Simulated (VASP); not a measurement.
# CsH (Fm-3m) in VASP: a series of runs

Runs on CsH. Level: PBE. Tasks: single point.

Program: VASP 6.6.1. These are calculated values, not measurements. Logs are shortened: lines on timing, memory, paths and dates and some standing lists are left out, and cuts for length are marked.

### Step 1. The crystal as given

It takes space group Fm-3m (No. 225, cubic). Conventional cell: a = 6.376 Å, b = 6.376 Å, c = 6.376 Å, α = 90.00°, β = 90.00°, γ = 90.00°. Around Cs (site symmetry m-3m) lie 6 H at 3.19 Å. H (site symmetry m-3m) has 6 Cs at 3.19 Å as nearest neighbours.

### Step 2. Single point, PBE

The input, INCAR:

```
SYSTEM = CsH
PREC = Accurate
ENCUT = 520
EDIFF = 1E-6
ISMEAR = -1
SIGMA = 0.03
LREAL = .False.
LASPH = .True.
NELM = 60
ALGO = Fast
ISIF = 2
LWAVE = .False.
LCHARG = .True.
GGA = PE
LELF = .True.
LVHAR = .True.
NBANDS = 12
```

The input, KPOINTS:

```
Automatic mesh
0
Gamma
  8 8 8
  0 0 0
```

The input, POSCAR:

```
CsH
1.0
    0.0000000000      3.1880000000      3.1880000000
    3.1880000000      0.0000000000      3.1880000000
    3.1880000000      3.1880000000      0.0000000000
Cs H
1 1
Direct
    0.0000000000      0.0000000000      0.0000000000
    0.5000000000      0.5000000000      0.5000000000
```

Potentials or basis: VASP PAW PBE potentials, release 64 (Cs_sv, H).

Started as:

```sh
> cat potpaw_PBE.64/Cs_sv/POTCAR potpaw_PBE.64/H/POTCAR > POTCAR
> mpirun -np 1 vasp_std > vasp.out
```

OUTCAR:

```text
SYSTEM = CsH
   PREC = Accurate
   ENCUT = 520
   EDIFF = 1E-6
   ISMEAR = -1
   LREAL = .False.
   LASPH = .True.
   NELM = 60
   ISIF = 2
   GGA = PE

 ion  position               nearest neighbor table
   1  0.000  0.000  0.000-
   2  0.500  0.500  0.500-

  LATTYP: Found a face centered cubic cell.
 ALAT       =     6.3760000000

  Lattice vectors:

 A1 = (   0.0000000000,   3.1880000000,   3.1880000000)
 A2 = (   3.1880000000,   0.0000000000,   3.1880000000)
 A3 = (   3.1880000000,   3.1880000000,   0.0000000000)

Analysis of symmetry for initial positions (statically):
=====================================================================
 Subroutine PRICEL returns:
 Original cell was already a primitive cell.

 Routine SETGRP: Setting up the symmetry group for a
 face centered cubic supercell.

 Subroutine GETGRP returns: Found 48 space group operations
 (whereof 48 operations were pure point group operations)
 out of a pool of 48 trial point group operations.

The static configuration has the point symmetry O_h .

Analysis of symmetry for dynamics (positions and initial velocities):
=====================================================================
 Subroutine PRICEL returns:
 Original cell was already a primitive cell.

 Routine SETGRP: Setting up the symmetry group for a
 face centered cubic supercell.

 Subroutine GETGRP returns: Found 48 space group operations
 (whereof 48 operations were pure point group operations)
 out of a pool of 48 trial point group operations.

The dynamic configuration has the point symmetry O_h .

 Subroutine INISYM returns: Found 48 space group operations
 (whereof 48 operations are pure point group operations),
 and found     1 'primitive' translations

----------------------------------------------------------------------------------------

                                     Primitive cell

  volume of cell :      64.8015

  direct lattice vectors                    reciprocal lattice vectors
     0.000000000  3.188000000  3.188000000    -0.156838143  0.156838143  0.156838143
     3.188000000  0.000000000  3.188000000     0.156838143 -0.156838143  0.156838143
     3.188000000  3.188000000  0.000000000     0.156838143  0.156838143 -0.156838143

  length of vectors
     4.508512837  4.508512837  4.508512837     0.271651632  0.271651632  0.271651632

  position of ions in fractional coordinates (direct lattice)
     0.000000000  0.000000000  0.000000000
     0.500000000  0.500000000  0.500000000

  ion indices of the primitive-cell ions
   primitive index   ion index
                 1           1
                 2           2

----------------------------------------------------------------------------------------

 KPOINTS: Automatic mesh

Automatic generation of k-mesh.
 Grid dimensions read from file:
 generate k-points for:    8    8    8

 Generating k-lattice:

  Cartesian coordinates                     Fractional coordinates (reciprocal lattice)
    -0.019604768  0.019604768  0.019604768     0.125000000  0.000000000  0.000000000
     0.019604768 -0.019604768  0.019604768     0.000000000  0.125000000  0.000000000
     0.019604768  0.019604768 -0.019604768     0.000000000  0.000000000  0.125000000

  Length of vectors
     0.033956454  0.033956454  0.033956454

  Shift w.r.t. Gamma in fractional coordinates (k-lattice)
     0.000000000  0.000000000  0.000000000

 Subroutine IBZKPT returns following result:
 ===========================================

 Found     29 irreducible k-points:

 Following reciprocal coordinates:
            Coordinates               Weight
  0.000000  0.000000  0.000000      1.000000
  0.125000  0.000000  0.000000      8.000000
  0.250000  0.000000  0.000000      8.000000
  0.375000  0.000000  0.000000      8.000000
  0.500000  0.000000  0.000000      4.000000
  0.125000  0.125000  0.000000      6.000000
[... 16 lines left out ...]
  0.500000  0.250000  0.125000     48.000000
 -0.375000  0.250000  0.125000     24.000000
 [... further k-points ...]
   k-points           NKPTS =     29   k-points in BZ     NKDIM =     29   number of bands    NBANDS=     12
   number of dos      NEDOS =    301   number of ions     NIONS =      2
   total plane-waves  NPLWV =  46656
   dimension x,y,z NGX =    36 NGY =   36 NGZ =   36
   dimension x,y,z NGXF=    72 NGYF=   72 NGZF=   72
   ions per type =               1   1
   NGX,Y,Z   is equivalent  to a cutoff of  13.27, 13.27, 13.27 a.u.
   NGXF,Y,Z  is equivalent  to a cutoff of  26.55, 26.55, 26.55 a.u.
 SYSTEM =  CsH
   PREC   = accura    normal or accurate (medium, high low for compatibility)
   ISTART =      0    job   : 0-new  1-cont  2-samecut
   ICHARG =      2    charge: 1-file 2-atom 10-const
   ISPIN  =      1    spin polarized calculation?
   LNONCOLLINEAR =      F non collinear calculations
   LSORBIT =      F    spin-orbit coupling
   LASPH  =      T    aspherical Exc in radial PAW
   ENCUT  =  520.0 eV  38.22 Ry    6.18 a.u.   8.38  8.38  8.38*2*pi/ulx,y,z
   NELM   =     60;   NELMIN=  2; NELMDL= -5     # of ELM steps
   EDIFF  = 0.1E-05   stopping-criterion for ELM
   LREAL  =      F    real-space projection
   EDIFFG = 0.1E-04   stopping-criterion for IOM
   NSW    =      0    number of steps for IOM
   IBRION =     -1    ionic relax: 0-MD 1-quasi-New 2-CG
   NFREE  =      0    steps in history (QN), initial steepest desc. (CG)
   ISIF   =      2    stress and relaxation
   ISYM   =      2    0-nonsym 1-usesym 2-fastsym
   POTIM  = 0.5000    time-step for ionic-motion
   TEBEG  =    0.0;   TEEND  =   0.0 temperature during run
   PSTRESS=    0.0 pullay stress
   NELECT =      10.0000    total number of electrons
   NUPDOWN=      -1.0000    fix difference up-down
   EMIN   =  10.00;   EMAX   =-10.00  energy-range for DOS
   EFERMI =   0.00;   METHOD = LEGACY
   ISMEAR =    -1;   SIGMA  =   0.03  broadening in eV -4-tet -1-fermi 0-gaus
   EFERMI_NEDOS =   21; number of points for ismear=-14 and -15
   IALGO  =     68    algorithm
   IMIX   =      4    mixing-type and parameters
     AMIX     =   0.40;   BMIX     =  1.00
     AMIX_MAG =   1.60;   BMIX_MAG =  1.00
  volume/ion in A,a.u.               =      32.40       218.65
  Fermi-wavevector in a.u.,A,eV,Ry     =   0.878105  1.659378 10.491026  0.771069
  Thomas-Fermi vector in A             =   1.998146
   LORBIT       =      0    0 simple, 1 ext, 2 COOP (PROOUT), +10 PAW based schemes
   GGA     = PE    functional components
   LHFCALC =     F    Hartree Fock is set to
   AEXX    =    0.0000 exact exchange contribution
   IVDW    =     0    specifies the selected vdW correction
   LEPSILON=     F    determine dielectric tensor
   LRPA    =     F    only Hartree local field effects (RPA)
 non-spin polarized calculation
 RMM-DIIS sequential band-by-band and
  energy-cutoff  :      520.00
  volume of cell :       64.80
 maximum number of plane-waves:      1807
 NGX is ok and might be reduce to    36
   NGX = 17   NGY = 17   NGZ = 17

 number of electron      10.0000000 magnetization

 number of electron       9.9999999 magnetization

 Free energy of the ion-electron system (eV)
  ---------------------------------------------------
  ext. energy  EPLUGINS =         0.00000000
  ---------------------------------------------------
  free energy    TOTEN  =        -4.54961234 eV

  energy without entropy =       -4.54961234  energy(sigma->0) =       -4.54961234

 E-fermi :   0.7844     XC(G=0):  -7.2098

 val. band max:        0.1094726671   @ k =   0.5000   0.0000   0.0000
 cond. band min:       2.4221081678   @ k =   0.5000   0.0000   0.0000
 fundamental gap:      2.3126355006
 Fermi energy:         0.7843782834

 k-point     1 :       0.0000    0.0000    0.0000
  band No.  band energies     occupation
      1     -21.3245      2.00000
      2      -7.7877      2.00000
      3      -7.7877      2.00000
      4      -7.7877      2.00000
      5      -1.5922      2.00000
      6       5.3354      0.00000
      7       5.3354      0.00000
      8       5.3354      0.00000
      9       5.9903      0.00000
     10       7.0878      0.00000
     11       7.0878      0.00000
     12       9.1378      0.00000

 k-point     2 :       0.1250    0.0000    0.0000
  band No.  band energies     occupation
      1     -21.3134      2.00000
      2      -7.9261      2.00000
      3      -7.8015      2.00000
      4      -7.8015      2.00000
      5      -1.3577      2.00000
      6       4.8437      0.00000
      7       5.4489      0.00000
      8       5.4489      0.00000
      9       5.8415      0.00000
     10       6.7759      0.00000
     11       6.7759      0.00000
     12       9.7796      0.00000

 k-point     3 :       0.2500    0.0000    0.0000
  band No.  band energies     occupation
      1     -21.2863      2.00000
      2      -8.2320      2.00000
      3      -7.8343      2.00000
      4      -7.8343      2.00000
      5      -0.7943      2.00000
      6       3.7634      0.00000
      7       5.3740      0.00000
      8       5.3740      0.00000
      9       6.0727      0.00000
     10       6.8590      0.00000
     11       6.8590      0.00000
     12      11.2031      0.00000
[... 286 lines left out ...]
 k-point    23 :       0.5000    0.2500    0.1250
  band No.  band energies     occupation
      1     -21.2443      2.00000
      2      -8.4311      2.00000
      3      -8.0631      2.00000
      4      -7.9241      2.00000
      5      -0.3797      2.00000
      6       3.4297      0.00000
      7       4.4030      0.00000
      8       5.6168      0.00000
      9       6.9629      0.00000
     10       7.8949      0.00000
     11       8.9060      0.00000
     12      10.0380      0.00000

 k-point    24 :      -0.3750    0.2500    0.1250
  band No.  band energies     occupation
      1     -21.2351      2.00000
      2      -8.4896      2.00000
      3      -8.0883      2.00000
      4      -7.9483      2.00000
      5      -0.2794      2.00000
      6       3.2031      0.00000
      7       4.6587      0.00000
      8       5.5155      0.00000
      9       7.5533      0.00000
     10       7.7515      0.00000
     11       9.2009      0.00000
     12       9.4622      0.00000

 [... further k-points ...]

------------------------ aborting loop because EDIFF is reached ----------------------------------------

  FORCE on cell =-STRESS in cart. coord.  units (eV):
  Direction    XX          YY          ZZ          XY          YZ          ZX
  --------------------------------------------------------------------------------------
  -------------------------------------------------------------------------------------
  Total        0.1130142      0.1130142      0.1130142      0.0000000      0.0000000     -0.0000000
  in kB        2.7942085      2.7942085      2.7942085      0.0000000      0.0000000     -0.0000000
  external PRESSURE =       2.7942085 kB  Pullay stress =       0.0000000 kB

 VOLUME and BASIS-vectors are now :
 -----------------------------------------------------------------------------
  energy-cutoff  :      520.00
  volume of cell :       64.80
      direct lattice vectors                 reciprocal lattice vectors
     0.000000000  3.188000000  3.188000000    -0.156838143  0.156838143  0.156838143
     3.188000000  0.000000000  3.188000000     0.156838143 -0.156838143  0.156838143
     3.188000000  3.188000000  0.000000000     0.156838143  0.156838143 -0.156838143

 POSITION                                       TOTAL-FORCE (eV/Angst)
 -----------------------------------------------------------------------------------
      0.00000      0.00000      0.00000        -0.000000     -0.000000     -0.000000
      3.18800      3.18800      3.18800         0.000000      0.000000      0.000000
 -----------------------------------------------------------------------------------
    total drift:                               -0.000000      0.000000      0.000000

  FREE ENERGIE OF THE ION-ELECTRON SYSTEM (eV)
  ---------------------------------------------------
  free  energy   TOTEN  =        -4.5496123391 eV

  energy  without entropy=       -4.5496123391  energy(sigma->0) =       -4.54961234
```

It took 25 s on 1 thread of Intel Xeon Platinum 8559C (Emerald Rapids), shared host; peak memory 0.2 GiB.

Results:

| Item | Value |
| --- | --- |
| Free energy | -4.5496 eV |
| Pressure | 0.3 GPa |
| Band gap on the k mesh | 2.31 eV, direct |

Levels at points of the mesh, in eV from the valence-band top:
| k point | band 3 | band 4 | band 5 | band 6 | band 7 | band 8 |
| --- | --- | --- | --- | --- | --- | --- |
| (0.00, 0.00, 0.00) | -7.90 | -7.90 | -1.70 | 5.23 | 5.23 | 5.23 |
| (0.50, 0.00, 0.00) | -7.99 | -7.99 | 0.00 | 2.31 | 4.78 | 4.78 |
| (0.50, 0.50, 0.00) | -8.17 | -8.17 | -1.15 | 3.19 | 5.71 | 7.98 |

Caveat: spin-orbit coupling is left out, which moves the levels of the heavy elements. PBE gaps usually lie below the measured ones, often by a third to a half.

[end of part 1 of 2]
